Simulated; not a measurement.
**TeRh: an axial (c/a) deformation path**

An exercise on one series of results from a longer session: the logs are not shown, and one member is left open.

Computed with an electronic-structure code (DFT PBE, scalar-relativistic, plane waves, PAW, unless a step's input says otherwise).

1 further run of the same task is left out (set aside as unsound or not needed).

## Starting point

It takes space group P6_3/mmc (No. 194, hexagonal). The conventional cell has a = 3.990 Å, b = 3.990 Å, c = 5.660 Å, α = 90.00°, β = 90.00°, γ = 120.00°. Te (site symmetry -6m2) has 6 Rh at 2.70 Å as nearest neighbours. Around Rh (site symmetry -3m) lie 6 Te at 2.70 Å and 2 Rh at 2.83 Å.

Structure file:

```
Te Rh
1.0
     3.99000    0.00000    0.00000
    -1.99500    3.45544    0.00000
     0.00000    0.00000    5.66000
Te Rh
2 2
Direct
  0.33333 0.66667 0.25000
  0.66667 0.33333 0.75000
  0.00000 0.00000 0.00000
  0.00000 0.00000 0.50000
```

The cell is taken as given, not relaxed at this level.

The first run:

The input, input.yaml:

```yaml
crystal:
  lattice:
    - [3.9899994106, 0.0, 0.0]
    - [-1.9949997053, 3.4554408507, 0.0]
    - [0.0, 0.0, 5.66]
  atoms:
    - { symbol: Te, position: [0.3333333333, 0.6666666667, 0.25] }
    - { symbol: Te, position: [0.6666666667, 0.3333333333, 0.75] }
    - { symbol: Rh, position: [0.0, 0.0, 0.0] }
    - { symbol: Rh, position: [0.0, 0.0, 0.5] }
basis:
  ecutwfc: 420
kpoints:
  mp_grid: { grid: [15, 15, 10] }
hamiltonian:
  xc: pbe
scf:
  occupations: { method: gaussian, width: 0.15 }
output:
  forces: true
  stress: true
  eigenvalues: true
```

Among the steps run: The reference: the undisturbed cell on the scan's mesh; ρ = 0.850; ρ = 1.200; Point ρ = 0.920; At ρ = 1.100.

One table of the session follows, with a row left open; its other results are not shown here.

It belongs to the step «The scan collected». 

```
    ρ  ΔE (meV/atom)  pressure (GPa)
0.850          146.9             9.0
0.920           30.3             6.6
1.000            0.0             5.9
1.100              ?               ?
1.200           99.1             6.0
```

**Question.** Estimate the row for ρ = 1.100.

Worked estimate for «ΔE (meV/atom)». A straight line through the neighbours (1.000, 0.0) and (1.200, 99.1) gives 0.0 + (99.1 − 0.0) × (1.100 − 1.000) / (1.200 − 1.000) = 49.6; a parabola fitted to 3 rows on both sides gives 18.3.

**Answer.** ΔE (meV/atom): 39.2; pressure (GPa): 5.9. In «ΔE (meV/atom)» the line misses by +10.4 and the parabola by -20.9.

Run times: 5 of the runs behind this (PBE single point; inputs of 4 atoms) took 37 to 41 s of wall time each (median 40 s), on one thread (processor not recorded). The program was a development build.
